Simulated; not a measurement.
## TePtSe under changes of volume

One of the cells (23.550 Å³/atom); the others are scaled copies at fixed shape and fractional positions:

```xyz
3
Lattice="3.9077 0.0000 0.0000 -1.9538 3.3841 0.0000 0.0000 0.0000 5.3424" Properties=species:S:1:pos:R:3 pbc="T T T"
Pt    0.0000    2.2561    5.3023
Te    0.0000    0.0000    1.3496
Se    1.9538    1.1280    4.0330
```

The cell comes from a database or a generator and needn't be the stable form of this composition.

| Quantity | Value |
| --- | --- |
| Program | unnamed code |
| Functional | LDA |
| Potentials or basis | all-electron LAPW, scalar-relativistic |
| Cutoff | 273 eV (chosen from the basis error) |
| Basis error allowed | 0.002 eV/atom |
| k mesh | 8 × 8 × 5 |
| Occupations | fermi-dirac, width 0.05 eV |
| Spin | no spin polarisation |

```csv
volume (Å³/atom),energy over the lowest point (meV/atom),pressure (GPa),largest force (eV/Å)
22.137,3.75,2.6,0.663
22.608,0.00,0.0,0.363
23.079,3.71,-2.4,0.132
23.550,14.01,-4.5,0.232
24.021,30.10,-6.4,0.405
24.492,51.31,-8.0,0.596
24.962,?,?,?
```

**Question.** What does the run at 24.962 Å³/atom give?

**Answer.** Energy over the lowest point 77.05 meV/atom; pressure -9.4 GPa; largest force 0.786 eV/Å.

Worked out: A Birch-Murnaghan fit of order 3 (a polynomial in V^(-2/3)) to the other rows has its minimum at 22.60 Å³/atom with B0 = V·E''(V) = 122 GPa and B' = 5.0 at fixed shape and positions, which overstates the stiffness. It gives 76.96 meV/atom at 24.962 Å³/atom, against the run's 77.05, and -dE/dV = -9.4 GPa, against -9.4.

Energies are extrapolated to zero smearing.

Time and hardware: 7 timed runs behind this (LDA single point; inputs of 3 atoms) took 26 to 31 s of wall time each (median 27 s), on 2 threads of Intel Xeon Platinum 8259CL (Skylake/Cascade Lake). Launch command: `dft run input.yaml --threads 2 --pin off --max-ram 8192MiB --backend cpu --events-out ev --progress --plain --runs-dir out`. The hosts were shared with other jobs. The program was a development build.
